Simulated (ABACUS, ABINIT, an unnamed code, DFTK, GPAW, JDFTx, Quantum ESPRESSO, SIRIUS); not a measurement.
## In2Au: 8 runs at one level of theory

```
Au In
1.0
     0.00000    3.25100    3.25100
     3.25100    0.00000    3.25100
     3.25100    3.25100    0.00000
Au In
1 2
Cartesian
  0.0000 0.0000 0.0000
  4.8765 4.8765 4.8765
  1.6255 1.6255 1.6255
```

Alike in all runs: task single point; functional PBEsol; k mesh 7 × 7 × 7; occupations fermi-dirac, width 0.05 eV; no spin polarisation; no spin-orbit coupling. Pressure is positive in compression and, in plane waves, holds the error of the finite cutoff.

```
                                        program and potentials  plane-wave cutoff (eV)                                                                                    notes  pressure (GPa)
   ABACUS, PseudoDojo NC SR 0.4.1 PBEsol standard, plane waves                    1034                                                  15 valence electrons an atom on average            1.66
            DFTK, PseudoDojo SR PBEsol 0.4.1 standard (PBEsol)                    1034                                                  15 valence electrons an atom on average            1.65
JDFTx, PseudoDojo-SR-PBEsol-0.4.1-standard with smoothed tails                    1034                                                  15 valence electrons an atom on average            1.65
SIRIUS, PseudoDojo 0.4.1 PBEsol standard (scalar relativistic)                    1054                                                  15 valence electrons an atom on average            1.65
                             Quantum ESPRESSO, GBRV 1.5 PBEsol                     762                                               12.33 valence electrons an atom on average            1.11
             GPAW, PAW data sets generated for this functional                     600  12.33 valence electrons an atom on average; this data set often lies off other programs            1.11
               unnamed, all-electron LAPW, scalar-relativistic                       -                                                                                        -            1.50
               ABINIT, PseudoDojo NC SR PBEsol v0.4.1 standard                    1034                                                  15 valence electrons an atom on average            1.65
```

The pressure spans 1.11 (Quantum ESPRESSO, GBRV 1.5 PBEsol) to 1.66 GPa (ABACUS, PseudoDojo NC SR 0.4.1 PBEsol standard, plane waves), with all-electron results at 1.50.

The functional is the same throughout but for its coding, so the spread measures potentials, basis and numerics; runs on potential files found faulty are left out.

Run times: PBEsol single point in the unnamed code, 11 s on 2 threads. The hosts were shared, so the times are rough. The unnamed code was a development build. Quantum ESPRESSO was version 7.5.
